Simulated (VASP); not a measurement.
Runs of VASP 6.6.1 on InTe. The structure is cubic, space group Fm-3m (No. 225). Conventional cell: a = 6.160 Å, b = 6.160 Å, c = 6.160 Å, α = 90.00°, β = 90.00°, γ = 90.00°. Around Te (site symmetry m-3m) lie 6 In at 3.08 Å. In (site symmetry m-3m) has 6 Te at 3.08 Å as nearest neighbours. 

```csv
task,level,cell,k mesh,cutoff (eV),grid for exact exchange (PRECFOCK),exchange at q = 0,mesh quality,gap on the mesh (eV),pressure (GPa),relaxed volume (Å³/atom)
relaxation of cell and atoms,BLYP+D4,relaxed,8 × 8 × 8,600,-,-,not flagged,none,0.0,30.95
band structure,PBE0,as given,4 × 4 × 4,520,Fast,truncated,coarse,-,0.2,-
relaxation of cell and atoms,BLYP+D3(BJ),relaxed,8 × 8 × 8,600,-,-,not flagged,none,-0.1,30.31
relaxation of cell and atoms,BLYP+D3,relaxed,8 × 8 × 8,600,-,-,not flagged,none,0.0,(b)
relaxation of cell and atoms,PBE0,relaxed,4 × 4 × 4,600,Fast,default,coarse,none,0.0,(a)
```

Alike in all rows: potentials or basis VASP PAW PBE potentials, release 64 (Te, In_d); no spin polarisation; smearing fermi-dirac 0.05 eV.

Fill in the values left out.

(a) 29.47; (b) 32.71.

Caveats: some runs use coarse meshes; the PAW data sets were made with another functional, which shifts forces and pressure a little; pairwise dispersion overbinds metals, which lowers pressure and volume (some runs); spin-orbit coupling is left out, which moves the levels of the heavy elements (some runs); the volume moved by +12 % from the deposited cell, more than functionals usually miss (some runs).

A k mesh can miss the band edges, and the runs leave out spin-orbit coupling on In, Te.

A gap of «none» marks a metal or a gap under the smearing width.

Runs at the PBE level aren't shown here.

Wall time of the runs with 2 atoms in the input: BLYP+D3 cell relaxation, 93 s; BLYP+D3(BJ) cell relaxation, 98 s; BLYP+D4 cell relaxation, 2.3 min; PBE0 cell relaxation, 11 min; PBE0 band structure, 25 min. They ran on one MPI rank of AMD EPYC 9R45 (Zen 5) or Intel Xeon Platinum 8488C (Sapphire Rapids). Launch command: `mpirun -np 1 vasp_std > vasp.out`. The times give a sense of scale, and aren't a controlled comparison. The hosts were shared, so the times are rough.
